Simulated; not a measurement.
# TlBr (Fm-3m): settings compared, part 2 of 3

## Step 4: Relaxation of cell and atoms, revPBE+D4

input.yaml

```yaml
crystal:
  lattice:
    - [0.0, 3.3420417635, 3.3420417635]
    - [3.3420417635, 0.0, 3.3420417635]
    - [3.3420417635, 3.3420417635, 0.0]
  atoms:
    - { symbol: Tl, position: [0.0, 0.0, 0.0] }
    - { symbol: Br, position: [0.5, 0.5, 0.5] }
kpoints:
  mp_grid: { grid: [7, 7, 7] }
scf:
  occupations: { method: fermi_dirac, width: 0.05 }
hamiltonian:
  xc: revpbe
  dispersion: d4
  pseudopotentials: { kind: all_electron, lapw: { basis_error: 0.001 } }
output:
  forces: true
  stress: true
relax:
  f_tol: 0.01
  max_steps: 60
  cell: {}
```

Potentials or basis: all-electron LAPW, scalar-relativistic.

The run is started by

```sh
> dft run input.yaml --threads 1 --pin off --max-ram 3072MiB --backend cpu --events-out ev --progress --plain --runs-dir out
```

What it wrote:

```text
Warning: RAYON_NUM_THREADS=1 ignored (pool sized by the plan → 1); use --threads N
The last accepted step is kept in <dir> (removed where the run ends without a failure and the disk answers)
LAPW: plane waves up to 6.456 Å⁻¹, error target 1.0e-3 eV per atom; small_component_spin mean_spin; Br in spheres of 1.503 Å, 25 of its electrons in bands, Dirac shells []; Tl in spheres of 1.739 Å, 35 of its electrons in bands, Dirac shells [] (how accurate: hamiltonian.pseudopotentials.lapw.basis_error, Limitations)
Engine: dft, aarch64-unknown-linux-gnu
Pseudopotentials: kind: all_electron
Pseudopotential: Tl, LAPW, valence charge 35, lapw/all_electron/scalar/gaussian/Tl, Koelling and Harmon's equation, gaussian nucleus
Pseudopotential: Br, LAPW, valence charge 25, lapw/all_electron/scalar/gaussian/Br, Koelling and Harmon's equation, gaussian nucleus
Functional definition: revPBE
  parameter kappa = 1.245
  parameter beta = 0.06672455060314922
  exchange = pbe_x(kappa = kappa, mu = beta*pi^2/3)
  correlation = pbe_c(beta = beta)
Crystal: 2 atoms, lattice volume = 74.656 Å³
Basis set: ecut = 158.78192771745088 eV, 331 PW (Γ), exchange–correlation at level 2
Bands: 36, of which v1, the nominal top of the filled ones, is band 30 counted from 1 (29 counted from 0)
Symmetry: 48 space group operations
Space group: Fm-3m (ITA 225), of the structure as read, at distance tolerance 4.2e-5 Å
k-points: 20 of 343
Non-local potential: Tl, projectors of the file, none
Non-local potential: Br, projectors of the file, none
Initial density: superposition of atomic densities (chi_scale 0.1, normalization cell, long waves kept (reshape's long-wave potential 0.00 eV rms))
Initial wavefunctions: plane waves of lowest kinetic energy (no species holds an atomic orbital)
Functional: x = revpbe(κ = 1.245, μ = 0.2195149727645171), c = pbe(β = 0.06672455060314922)
iter 1 solved again at ethr=9.52e-4 eV; its pass at ethr=1.00e-1 eV (dr2=5.71e-1 eV) is discarded
SCF iter   1: F=—  HF=-621719.460885 eV  |F-HF|=—  |Δ(HF+E_count)|=         —  Δρ=1.64e-2  dr2=5.71e-1  ethr=9.52e-4  ⟨swp⟩=2.1  Hψ=4366  notcnv=0
preconditioner: auto → none  [insulator: Δε(μ)=2.905 eV  Ē_g=14.356 eV  σ=0.050 eV  W_gap=1.00  n_scr=14 (ndim 8)  ℏωp=19.2 eV  f_vac=0.285  D(μ)=0.00/eV (n_scr^D=0)  ε∞_Penn≈2.8]
iter 2 solved again at ethr=7.94e-6 eV; its pass at ethr=9.51e-4 eV (dr2=4.76e-3 eV) is discarded
SCF iter   2: F=—  HF=-621719.229518 eV  |F-HF|=—  |Δ(HF+E_count)|=   2.31e-1  Δρ=2.60e-3  dr2=4.76e-3  ethr=7.94e-6  ⟨swp⟩=2.0  Hψ=3744  notcnv=0
SCF iter   3: F=—  HF=-621719.223734 eV  |F-HF|=—  |Δ(HF+E_count)|=   5.78e-3  Δρ=2.13e-3  dr2=8.61e-3  ethr=7.93e-6  ⟨swp⟩=3.0  Hψ=2336  notcnv=0
[... 127 lines left out ...]
SCF iter   1: F=—  HF=-621719.401838 eV  |F-HF|=—  |Δ(HF+E_count)|=         —  Δρ=8.80e-5  dr2=2.03e-5  ethr=3.31e-8  ⟨swp⟩=4.3  Hψ=3534  notcnv=0
preconditioner: auto → Resta (q_TF=auto, 2.574 Å⁻¹)  ε∞=2.6  [insulator: Δε(μ)=2.895 eV  Ē_g=14.173 eV  σ=0.050 eV  W_gap=1.00  n_scr=26 (ndim 8)  ℏωp=18.0 eV  f_vac=0.370  D(μ)=0.00/eV (n_scr^D=0)  ε∞_Penn≈2.6]
SCF iter   2: F=—  HF=-621719.401824 eV  |F-HF|=—  |Δ(HF+E_count)|=   1.31e-5  Δρ=2.91e-5  dr2=2.46e-6  ethr=3.31e-8  ⟨swp⟩=2.0  Hψ=2140  notcnv=0
SCF iter   3: F=—  HF=-621719.401824 eV  |F-HF|=—  |Δ(HF+E_count)|=   5.22e-7  Δρ=1.93e-5  dr2=1.11e-6  ethr=4.10e-9  ⟨swp⟩=2.0  Hψ=2140  notcnv=0
iter 4 solved again at ethr=1.02e-10 eV; its pass at ethr=1.85e-9 eV (dr2=6.12e-8 eV) is discarded
SCF iter   4: F=—  HF=-621719.401824 eV  |F-HF|=—  |Δ(HF+E_count)|=   2.28e-8  Δρ=4.93e-6  dr2=6.12e-8  ethr=1.02e-10  ⟨swp⟩=2.0  Hψ=3620  notcnv=0
SCF iter   5: F=-621719.401824 eV  HF=-621719.401824 eV  |F-HF|=6.40e-9  |Δ(HF+E_count)|=   7.68e-9  Δρ=1.63e-6  dr2=4.58e-9  ethr=1.02e-10  ⟨swp⟩=3.0  Hψ=2169  notcnv=0
WARN: dispersion: an atom stands within reach of a switch of its C6 between two reference coordination numbers of its element: through that C6 alone, e_disp changes by 0.025 eV or more while the distances to its neighbours run over a stretch of 0.05 Å that contains this geometry (sites counted from 0 in the run's list of atoms or, in a supercell that it derives, in that cell's: here a list of 2) — site 0 (Tl): coordination number 1.047 (about 0.82 to 1.28 with every neighbour 0.05 Å farther or nearer), switch near 1.283 between the references 0.832 (weight 0.93) and 1.735 (weight 0.07), e_disp changing by some 0.11 eV. This is how the published method behaves, and the energy and the forces stay consistent. Where you compare this geometry's total energy with another's, compare their components.e_disp too, and, where the geometries are yours to choose, keep both on one side of the switch, which a site's coordination number tells: a relaxation that ends in reach of it can search the other side under relax.adjacent_minimum: search, except where no move that the cell, the constraints and the symmetry allow carries the atom there
SCF 10 converged in 5 iterations: F = -621719.401824 eV  dr2 = 4.58e-9
relax step  10: F+E_penalty+E_count = -621719.40182391 eV  Δ(F+E_penalty+E_count) = -3.935e-4 eV  max|allowed force component| = 7.396e-31 eV/Å  Δτ_max = 0.0000 Å  P = -0.021 GPa  Ω = 85.103 Å³  (5 SCF iters, accepted)
iter 1 solved again at ethr=4.60e-12 eV; its pass at ethr=1.00e-1 eV (dr2=2.76e-9 eV) is discarded
SCF iter   1: F=—  HF=-621719.401826 eV  |F-HF|=—  |Δ(HF+E_count)|=         —  Δρ=1.32e-6  dr2=2.58e-9  ethr=6.56e-12 (applied; sched 4.60e-12)  ⟨swp⟩=7.5  Hψ=4174  notcnv=0
preconditioner: auto → Resta (q_TF=auto, 2.574 Å⁻¹)  ε∞=2.6  [insulator: Δε(μ)=2.891 eV  Ē_g=14.173 eV  σ=0.050 eV  W_gap=1.00  n_scr=26 (ndim 8)  ℏωp=18.0 eV  f_vac=0.370  D(μ)=0.00/eV (n_scr^D=0)  ε∞_Penn≈2.6]
SCF iter   2: F=-621719.401824 eV  HF=-621719.401824 eV  |F-HF|=8.38e-9  |Δ(HF+E_count)|=   1.84e-6  Δρ=8.09e-7  dr2=1.15e-9  ethr=5.81e-12 (applied; sched 4.30e-12)  ⟨swp⟩=3.0  Hψ=2299  notcnv=0
WARN: dispersion: an atom stands within reach of a switch of its C6 between two reference coordination numbers of its element: through that C6 alone, e_disp changes by 0.025 eV or more while the distances to its neighbours run over a stretch of 0.05 Å that contains this geometry (sites counted from 0 in the run's list of atoms or, in a supercell that it derives, in that cell's: here a list of 2) — site 0 (Tl): coordination number 1.047 (about 0.82 to 1.28 with every neighbour 0.05 Å farther or nearer), switch near 1.283 between the references 0.832 (weight 0.93) and 1.735 (weight 0.07), e_disp changing by some 0.11 eV. This is how the published method behaves, and the energy and the forces stay consistent. Where you compare this geometry's total energy with another's, compare their components.e_disp too, and, where the geometries are yours to choose, keep both on one side of the switch, which a site's coordination number tells: a relaxation that ends in reach of it can search the other side under relax.adjacent_minimum: search, except where no move that the cell, the constraints and the symmetry allow carries the atom there
SCF 11 converged in 2 iterations: F = -621719.401824 eV  dr2 = 1.15e-9
relax step  11: F+E_penalty+E_count = -621719.40182397 eV  Δ(F+E_penalty+E_count) = -6.706e-8 eV  max|allowed force component| = 5.834e-31 eV/Å  Δτ_max = 0.0000 Å  P = -0.021 GPa  Ω = 85.103 Å³  stress off target by 2.09e-2 GPa  SCF on the basis re-selected at this cell (its energy is not comparable with the rows above)  (2 SCF iters)
basis re-selected at this cell: Δ(F+E_penalty+E_count) = -6.706e-8 eV, ΔP = +0.000 GPa vs the last step (what re-selecting the basis moved, after the strain that the cell walked since its last selection, with what the two solves' SCF thresholds leave and, on support functions, any second-order correction that the steps lacked; it is no measure of the basis error at this ecutwfc). This SCF's stress stands 2.09e-2 GPa from its target on what of the cell is left free (relax.cell.stress_tol is 5.00e-2 GPa) and its largest allowed force component is 5.83e-31 eV/Å (relax.f_tol is 1.00e-2 eV/Å): within both
SCF converged after 2 iterations
Free energy (F): -621719.401824 eV
Harris-Foulkes:  -621719.401824 eV  (|F-HF|=8.38e-9)
Internal energy: -621719.401824 eV  (E = F + TS)
E sigma→0 (E₀):  -621719.401824 eV
Fermi energy:    6.199128 eV
--- Per-component energies (eV) ---
  E_band       = -4086.670665
  E_kinetic    = 705279.622816
  E_xc         = -12883.019629
  E_electrostatic = -1314115.014513  (all electrons and nuclei)
  E_disp       = -0.990498  (pairwise vdW)
  E_smearing   = -0.000000  (= −TS)
  E_closure    = 0.000000  (closes the sum)
  E_atoms      = -621713.220758  (free atoms, spherical and without spin; not in F)
  Σ components = -621719.401824   (vs F -621719.401824, Δ=0.00e0)
  Basis errors (estimates in eV, not in F): energy 3.4e-4 per atom: plane waves 3.2e-4 (1.7e-4 summed), levels above the bands 2.0e-64, relativity 5.8e-8, radial functions 2.0e-5, core shells 7.0e-10; eigenvalues (radial functions only) 5.8e-5; not estimated: angular momenta, meshes, grids; target (lapw.basis_error) 1.0e-3; muffin-tin radii Br 1.570 Å, Tl 1.817 Å
--- Forces (eV/Å), atoms counted from 1 ---
  atom   1  Tl    -0.00000000     0.00000000     0.00000000
  atom   2  Br     0.00000000    -0.00000000    -0.00000000
  max |Σ_I F_I| component: 8.05e-31 eV/Å
--- Stress (GPa, compression-positive) ---
       -0.020900       0.000000       0.000000
        0.000000      -0.020900       0.000000
        0.000000       0.000000      -0.020900
  P = ⅓ Tr σ = -0.0209 GPa (-0.209 kbar)
--- Relaxed structure (10 steps of the walk, 9 accepted, 1 SCFs on fresh bases) ---
  F+E_penalty+E_count = -621719.40182397 eV   max|allowed force component| = 5.834e-31 eV/Å   (the final SCF, on the basis selected at the relaxed cell)
  cell:  # Å, volume = 85.1029 Å³
    - [-5.6845241040208595e-34, 3.491174153781632, 3.491174153781632]
    - [3.491174153781632, -6.496599662120162e-34, 3.491174153781632]
    - [3.491174153781632, 3.491174153781632, -4.155912814330466e-34]
  atoms:
    - { symbol: Tl, position: [-6.60313330649621e-36, 2.1009969613307164e-36, 1.050498480569762e-35] }
    - { symbol: Br, position: [0.5, 0.5, 0.5] }
```

It took 48 s on 1 thread of Arm Neoverse V1, shared host; peak memory 0.29 GiB.

What came out:

| Item | Value |
| --- | --- |
| Free energy | -621719.4018 eV |
| Relaxed volume | 42.55 Å³/atom |
| Relaxed cell | a = 4.937 Å, b = 4.937 Å, c = 4.937 Å, α = 60.00°, β = 60.00°, γ = 60.00° |
| Space group after relaxing (to 0.05 Å) | Fm-3m (No. 225) |
| Energy gained by relaxing | 85.7 meV/atom |
| Ionic steps | 10 |
| Pressure after relaxing | 0.0 GPa |
| Band gap on the k mesh | 2.89 eV |

The path:
```tsv
step	energy change (eV)	largest force (eV/Å)	volume (Å³)
1	0.0000	0.0000	74.66
2	-0.0032	0.0000	76.08
3	-0.0044	0.0000	76.89
4	-0.0316	0.0000	79.72
5	-0.0979	0.0000	91.70
6	-0.1644	0.0000	86.58
7	-0.1691	0.0000	85.90
8	-0.1711	0.0000	84.79
9	-0.1715	0.0000	85.10
10	-0.1715	0.0000	85.10
```

Final structure:
```
Tl Br
1.0
     0.00000    3.49117    3.49117
     3.49117    0.00000    3.49117
     3.49117    3.49117    0.00000
Tl Br
1 1
Direct
  0.00000 0.00000 0.00000
  0.50000 0.50000 0.50000
```

Caveat: spin-orbit coupling is left out, which as a rule narrows the gap of such compounds by several tenths of an eV; an odd mesh through Γ misses points on the zone boundary, where band edges often lie.

(Continued in part 3 of 3.)
